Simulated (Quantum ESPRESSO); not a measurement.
# CoPd under changes of volume

One of the cells (13.473 Å³/atom); the others are scaled copies at fixed shape and fractional positions:

```
CELL_PARAMETERS angstrom
1.34593 0.77707 4.29392
-1.34593 0.77707 4.29392
0.00000 -1.55415 4.29392
ATOMIC_POSITIONS crystal
Pd 0.50000 0.50000 0.50000
Co 0.00000 0.00000 0.00000
```

The cell comes from a database or a generator and needn't be the stable form of this composition.

| Item | Value |
| --- | --- |
| Program | Quantum ESPRESSO 7.5 |
| Functional | LDA |
| Potentials or basis | GBRV 1.5 LDA |
| Cutoff | 762 eV |
| Density cutoff | 6095 eV |
| k mesh | 9 × 9 × 9 |
| Occupations | fermi-dirac, width 0.05 eV |
| Spin | collinear spin, ferromagnetic start |
| Starting moments | [0.0, 2.0] μB |

```csv
volume (Å³/atom),energy over the lowest point (meV/atom),pressure (GPa),moment (μB per cell)
12.665,0.00,-4.7,2.10
12.934,?,?,?
13.203,29.90,-12.8,2.11
13.473,54.17,-16.1,2.11
13.742,83.60,-18.9,2.12
14.012,117.54,-21.4,2.12
14.281,155.40,-23.6,2.13
```

Task: What does the run at 12.934 Å³/atom give?

Result: Energy over the lowest point 11.55 meV/atom; pressure -9.0 GPa; moment 2.10 μB per cell.

Worked out: A Birch-Murnaghan fit of order 3 (a polynomial in V^(-2/3)) to the other rows has its minimum at 12.40 Å³/atom, just outside them, with B0 = V·E''(V) = 239 GPa and B' = 5.1 at fixed shape and positions, which overstates the stiffness. It gives 11.59 meV/atom at 12.934 Å³/atom, against the run's 11.55, and -dE/dV = -9.0 GPa, against -9.0. A straight line through the other rows of the moment, of slope 0.0175 μB per Å³/atom, gives 2.10 μB, against the run's 2.10.

Energies are extrapolated to zero smearing.

Time and hardware: 7 timed runs behind this (LDA single point; inputs of 2 atoms) took 2.7 to 3.1 min of wall time each (median 3 min), on 2 MPI ranks of Arm Neoverse V1. Launch command: `OMP_NUM_THREADS=1 mpirun -n 2 pw.x -nk 2 -in pw.in > pw.out`. The hosts were shared with other jobs.
